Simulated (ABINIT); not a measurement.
TaS2 in ABINIT: convergence with k mesh

TaS2:

```
Ta S
1.0
     1.66881    0.96349    6.32841
    -1.66881    0.96349    6.32841
     0.00000   -1.92698    6.32841
Ta S
1 2
Direct
  0.16675 0.16675 0.16675
  0.41845 0.41845 0.41845
  0.58181 0.58181 0.58181
```

Measurements of this composition are mostly on another form, of space group No. 194.

```yaml
Program: ABINIT 10.8.3 (patched build)
Task: single point
Functional: PBE
Potentials_or_basis: JTH PAW PBE v2.0
Cutoff: 544 eV
k_mesh: 2 × 2 × 2
Occupations: cold (ABINIT), width 0.1 eV
Spin: no spin polarisation
```

These are the settings of the first run; the series varies k mesh, with any setting tied to it.

Hardware: 1 thread of Arm Neoverse V1, with other jobs on the host.

The values tried are 2 × 2 × 2, 3 × 3 × 3, 4 × 4 × 4, 5 × 5 × 5, 7 × 7 × 7, 8 × 8 × 8, 9 × 9 × 9, 11 × 11 × 11, 14 × 14 × 14, loosest first. From which on does the pressure stay within 0.1 GPa of the tightest run that finished?

From 7 × 7 × 7 on.

| k mesh | energy less the tightest run (meV/atom) | pressure (GPa) | largest force (eV/Å) | SCF cycles | CPU time (s) | peak memory (GiB) |
| --- | --- | --- | --- | --- | --- | --- |
| 2 × 2 × 2 | 279.95 | 3.29 | 0.307 | 16 | 17 | 0.22 |
| 3 × 3 × 3 | -3.80 | 1.31 | 0.061 | 15 | 29 | 0.22 |
| 4 × 4 × 4 | 36.16 | 1.75 | 0.342 | 15 | 51 | 0.23 |
| 5 × 5 × 5 | -11.13 | 1.13 | 0.116 | 15 | 80 | 0.23 |
| 7 × 7 × 7 | -1.55 | 1.19 | 0.194 | 15 | 180 | 0.26 |
| 8 × 8 × 8 | 3.11 | 1.32 | 0.172 | 15 | 250 | 0.28 |
| 9 × 9 × 9 | -0.22 | 1.24 | 0.188 | 15 | 340 | 0.3 |
| 11 × 11 × 11 | -0.28 | 1.26 | 0.186 | 16 | 610 | 0.36 |
| 14 × 14 × 14 | 0.00 | 1.27 | 0.189 | 15 | 1100 | 0.49 |

Against the tightest run, the energy stays within 1 meV/atom from 9 × 9 × 9 on; the largest force stays within 0.005 eV/Å from 9 × 9 × 9 on. Meshes of other sizes hit other points, so gaps and Fermi surfaces needn't settle smoothly. The tightest run that finished is the yardstick and may itself not be fully converged.

The run has no spin-orbit coupling, so splittings on Ta are missing.
